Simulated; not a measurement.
## Does relaxation matter for the field gradients of MoS2?

Start: a Materials Project structure (computed, not necessarily an observed phase), atoms as given.

Space group P6_3/mmc (No. 194); a = 3.1854, c = 13.1784 Å, γ = 120.00°.

```csv
site,Wyckoff,site symmetry,x,y,z
Mo,2b,-6m2,0.0000,0.0000,0.2500
S,4f,3m.,0.3333,0.6667,0.3677
```

One atom of each set is listed.

Level of theory: DFT, PBE, plane waves and PAW, scalar-relativistic, collinear spin, 420 eV cutoff, Γ-centred 11×11×3 k-points, Fermi–Dirac smearing 0.02 eV. Start moments as typed (μB): 2 on each Mo, none on the rest.

The largest force at the start is 0.16 eV/Å. Relaxing the ions at fixed cell moves them by 0.008 Å at most (atom 3, S) and 0.007 Å rms. End positions:

Mo (0.0000, 0.0000, 0.2500)
S (0.3333, 0.6667, 0.3684)

```csv
site,moved (Å),first shell before,first shell after,V_zz before (10²¹ V/m²),η before
Mo,0.000,6 S at 2.41 Å,6 S at 2.41 Å,-7.87,0.00
S,0.008,3 Mo at 2.41 Å,3 Mo at 2.41 Å,-5.74,0.00
```

(1) How do the gradients change?

## Answers

(1) 

```tsv
site	V_zz after	η after	change of V_zz
Mo	-7.65	0.00	+0.22
S	-5.59	0.00	+0.15
```

The largest change of V_zz is on Mo, from -7.87 to -7.65. In per cent, |V_zz| changes by -3 on Mo, -2 on S (all sites that start above 0.5).

Without spin–orbit coupling (the program notes it for Mo) the gradients can shift by some per cent, and by up to a factor of two, as the program warns. The start moments die out, and the run ends without spin.

Timing: of two timed runs behind this (inputs of 6 atoms), the shorter took 9.2 s of wall time and the longer 20 s, on 4 threads of Intel Xeon Platinum 8259CL (Skylake/Cascade Lake). Launch command: `dft run input.yaml --threads 4 --pin off --max-ram 10240MiB --backend cpu --events-out ev --progress --plain --runs-dir out`. The hosts were shared, so the times are rough. The program was a development build.
